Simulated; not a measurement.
The system is BeSe.

```
CELL_PARAMETERS angstrom
0.00000 2.53500 2.53500
2.53500 0.00000 2.53500
2.53500 2.53500 0.00000
ATOMIC_POSITIONS crystal
Se 0.75000 0.75000 0.75000
Be 0.00000 0.00000 0.00000
```

Program: an electronic-structure code. Alike in all runs: potentials or basis built-in PAW; no spin polarisation; cell as given; k mesh 9 × 9 × 9.

Q: Order these runs on this cell by their band gap on the k mesh, lowest first.
A. level r2SCAN; cutoff (eV) 500; smearing fermi-dirac 0.05 eV; points for each segment of the path 14
B. level RPBE; cutoff (eV) 420; smearing fermi-dirac 0.05 eV; points for each segment of the path 14
C. level LDA; cutoff (eV) 420; smearing fixed
D. level BLYP; cutoff (eV) 420; smearing fermi-dirac 0.05 eV; points for each segment of the path 14

A: C (2.47 eV), B (2.72 eV), D (2.89 eV), A (3.09 eV).

Caveats: the k mesh misses the band edges, so the gap on the mesh is wider than the one along the path (some runs); odd divisions of the mesh miss points on the zone boundary, where band edges often lie, so the gap on the mesh can be too wide (some runs).

Time and hardware: 4 timed runs behind this (inputs of 2 atoms) took 4.6 to 41 s of wall time each, on 2 threads of Intel Xeon at 2.5 GHz (Skylake/Cascade Lake). Of these: BLYP band structure, 4.6 s; RPBE band structure, 4.8 s; r2SCAN band structure, 11 s. This isn't a like-for-like benchmark. The hosts were shared, and the program was a development build.
